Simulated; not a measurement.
# TiTe2: stiffness from a series of strains

```
CELL_PARAMETERS angstrom
3.77700 0.00000 0.00000
-1.88850 3.27098 0.00000
0.00000 0.00000 6.49800
ATOMIC_POSITIONS crystal
Ti 0.00000 0.00000 0.00000
Te 0.66667 0.33333 0.26280
Te 0.33333 0.66667 0.73720
```

Atom numbers follow the list: Ti1, Te2, Te3.

The conventional cell has a = 3.777 Å, b = 3.777 Å, c = 6.498 Å, α = 90.00°, β = 90.00°, γ = 120.00°. Ti (atom 1) is surrounded by 6 Te at 2.77 Å. Te (atom 2) has 3 Ti at 2.77 Å as nearest neighbours.

The cell is COD entry 1008063, as deposited and not checked against the literature; nothing was relaxed.

No spin–orbit coupling, which matters for the heavy atoms here.

Computed with an electronic-structure code, DFT, PBEsol, all-electron LAPW, scalar-relativistic.

Sampling and basis: a Γ-centred 13×13×7 k mesh, Fermi–Dirac smearing of 0.03 eV, basis error target 1 meV/atom, no spin polarisation.

The strain is applied along the Cartesian axes of the cell as listed (the other components stay zero). Fractional coordinates are held (clamped ions).

σ is the change of stress from the unstrained cell, whose pressure is -2.26 GPa (positive in compression); in σ tension is positive, so slopes are stress–strain coefficients at that pressure. In a metal the k mesh adds noise.

Only quantities that a quadratic follows smoothly over the whole series are listed; rougher ones are left out.

```tsv
εzz	σzz (GPa)	σxx (GPa)
-0.0200	-2.14	-0.97
0.0000	0.00	0.00
0.0100	1.02	0.43
0.0200	2.00	0.83
```

**Question.** Fit the series and read off the stiffness at zero strain.

**Answer.** Least-squares fits y = p0 + p1 x + p2 x² to the rows give σzz (GPa): p1 = 104, p2 = -180; σxx (GPa): p1 = 45, p2 = -170. So C33 = 104 GPa and C13 = 45 GPa, for these axes.

**Question.** One run, at εzz = -0.0100, is withheld. Predict its row.

**Answer.** The fits give -1.05, -0.47; the run gave -1.05, -0.46.

Time and hardware: 5 timed runs behind this (inputs of 3 atoms) needed 38 s to 2.7 min of wall time each (median 40 s), on one thread of AMD EPYC 7R43 (Zen 3) or Intel Xeon 6975P-C (Granite Rapids). Launch command: `dft run input.yaml --threads 1 --pin off --max-ram 4096MiB --backend cpu --events-out ev --progress --plain --runs-dir out`. The hosts were shared, so the times are rough. The program was a development build.
